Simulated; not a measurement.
LiCa2ReO6, space group Fm-3m, a band structure

With the program through its Python package.

The cells in order, each with its output:

**Cell 1**
```python
from collections import Counter
import warnings

import dft as az
import matplotlib.pyplot as plt
import numpy as np
from pymatgen.core import Structure
```

**Cell 2**
```python
warnings.simplefilter('ignore', az.DeckWarning)
```

**Cell 3**
```python
lattice = az.Lattice.of(
    (0.0, 3.8973, 3.8973),
    (3.8973, 0.0, 3.8973),
    (3.8973, 3.8973, 0.0),
)
sites = [
    ('Li', (0.5, 0.5, 0.5)),
    ('Ca', (0.25, 0.25, 0.25)),
    ('Ca', (0.75, 0.75, 0.75)),
    ('Re', (0.0, 0.0, 0.0)),
    ('O', (0.75753, 0.24247, 0.24247)),
    ('O', (0.24247, 0.75753, 0.75753)),
    ('O', (0.24247, 0.75753, 0.24247)),
    ('O', (0.75753, 0.24247, 0.75753)),
    ('O', (0.24247, 0.24247, 0.75753)),
    ('O', (0.75753, 0.75753, 0.24247)),
]
crystal = az.Crystal(lattice=lattice)
for symbol, position in sites:
    crystal = crystal.atom(symbol, position)

crystal.resolved().sites[-1]
```
Output:
```text
Site(symbol='O', position=(0.75753, 0.75753, 0.24247), moment=None, axis=None, held=None, saved=None)
```

**Cell 4**
```python
# vertices of the path, as fractions of the reciprocal vectors
path = [
    ('K', (0.375, 0.375, 0.75)),
    ('G', (0.0, 0.0, 0.0)),
    ('L', (0.5, 0.5, 0.5)),
    ('W', (0.5, 0.25, 0.75)),
    ('X', (0.5, 0.0, 0.5)),
]
calculation = (
    crystal.calculation()
    .basis(380)
    .functional('lda')
    .occupations('Fermi-Dirac', width=0.3)
    .kpoints(4)
    .band_structure([point for _, point in path], intervals=4)
    .scf(extra_bands=8)
)
def show(event):
    row = event['data']
    if event['event'] == 'scf_iter' and row.get('harris_foulkes_ev') is not None:
        print(f'  iteration {row["iter"]:3d}  Harris-Foulkes {row["harris_foulkes_ev"]:.5f} eV  residual {row["dr2_ev"]:.2e}')
```

**Cell 5**
```python
res = calculation.session().plan().execute(on_event=show)
rep = res.report
```
Output:
```text
  iteration   1  Harris-Foulkes -17694.14630 eV  residual 4.86e-01
  iteration   2  Harris-Foulkes -17694.04800 eV  residual 4.15e-02
  iteration   3  Harris-Foulkes -17694.03961 eV  residual 2.77e-03
  iteration   4  Harris-Foulkes -17694.03916 eV  residual 5.80e-05
  iteration   5  Harris-Foulkes -17694.03916 eV  residual 2.35e-06
  iteration   6  Harris-Foulkes -17694.03916 eV  residual 1.69e-07
  iteration   7  Harris-Foulkes -17694.03916 eV  residual 6.43e-09
```

**Cell 6**
```python
rep['n_iterations'], rep['closed_by']
```
Output:
```text
(7, 'deck_thresholds')
```

**Cell 7**
```python
energy = rep['free_energy_ev']
print('LiCa2ReO6: {:.6f} eV = {:.6f} Ry = {:.6f} Ha'.format(energy, energy / 13.605693, energy / 27.211386))
print('Fermi level {:.4f} eV, {} k-points, {} symmetry operations'.format(rep['fermi_energy_ev'], rep['n_kpoints'], rep['n_symmetry_ops']))
```
Output:
```text
LiCa2ReO6: -17694.039159 eV = -1300.487903 Ry = -650.243952 Ha
Fermi level 8.5951 eV, 8 k-points, 48 symmetry operations
```

**Cell 8**
```python
final = Structure(res.lattice.cell_ang, [s.symbol for s in res.lattice.sites], [s.position_frac for s in res.lattice.sites])
# first shell of each atom, within 15 % of its shortest distance
for index, site in enumerate(final):
    near = final.get_neighbors(site, 4.5)
    edge = 1.15 * min(n.nn_distance for n in near)
    shell = Counter((round(n.nn_distance, 2), n.specie.symbol) for n in near if n.nn_distance < edge)
    print(f'{index:2d} {site.specie.symbol:2s}', ', '.join(f'{count} {symbol} at {d:.2f}' for (d, symbol), count in sorted(shell.items())))
```
Output:
```text
 0 Li 6 O at 2.01
 1 Ca 12 O at 2.76
 2 Ca 12 O at 2.76
 3 Re 6 O at 1.89
 4 O  1 Re at 1.89, 1 Li at 2.01
 5 O  1 Re at 1.89, 1 Li at 2.01
 6 O  1 Re at 1.89, 1 Li at 2.01
 7 O  1 Re at 1.89, 1 Li at 2.01
 8 O  1 Re at 1.89, 1 Li at 2.01
 9 O  1 Re at 1.89, 1 Li at 2.01
```

**Cell 9**
```python
bands = res.band_structure()
fermi = bands.fermi_energy_ev
print(f'zero of the bands: {fermi:.3f} eV, the Fermi level found on the SCF mesh')
reciprocal = 2 * np.pi * np.linalg.inv(res.lattice.cell_ang).T
steps = np.linalg.norm(np.diff(bands.kpoints_frac @ reciprocal, axis=0), axis=1)
distance = np.concatenate([[0], np.cumsum(steps)])
fig, ax = plt.subplots(figsize=(5, 4))
for channel, colour in zip(bands.channels, ('C0', 'C3')):
    ax.plot(distance, channel.eigenvalues_ev - fermi, colour, lw=1)
ax.set_xticks(distance[::4], [label for label, _ in path])
ax.set(ylim=(-4, 4), ylabel='E - E_F (eV)', xlim=(0, distance[-1]))
ax.grid(axis='x')
fig.savefig('bands.png', dpi=100)
first = bands.channels[0].eigenvalues_ev - fermi
near = np.argsort(np.abs(first.mean(axis=0)))[:4]
for band in sorted(near):
    print(f'band {band + 1}: {first[:, band].min():.3f} to {first[:, band].max():.3f} eV')
```
Output:
```text
zero of the bands: 8.595 eV, the Fermi level found on the SCF mesh
band 36: -1.801 to -0.872 eV
band 37: -1.445 to -0.872 eV
band 38: 0.696 to 1.395 eV
band 39: 0.898 to 2.035 eV
```

These settings explore the input space; cutoff and mesh may be short of convergence. The cutoff lies under the one recommended for these potentials. The run is spin-unpolarised. The computed bands are complete only to about 4.8 eV above the Fermi level. Only differences from the Fermi energy are physical; the zero of the scale is a convention. A Fermi-Dirac width this large means warm electrons, whose thermal share enters the free energy. In a crystal with a gap the Fermi level's place inside it depends on smearing and mesh. This cell is a computed structure, which may not be the phase found in nature. Levels are Kohn-Sham eigenvalues on this mesh, without spin-orbit coupling. The script silences the warnings on its input, which a real study should read. Hardware and time: 4.5 s on 1 thread of Arm Neoverse V2, on a shared host, peak memory 0.46 GiB.

(Lines on the test bed's own set-up are left out of the output.)
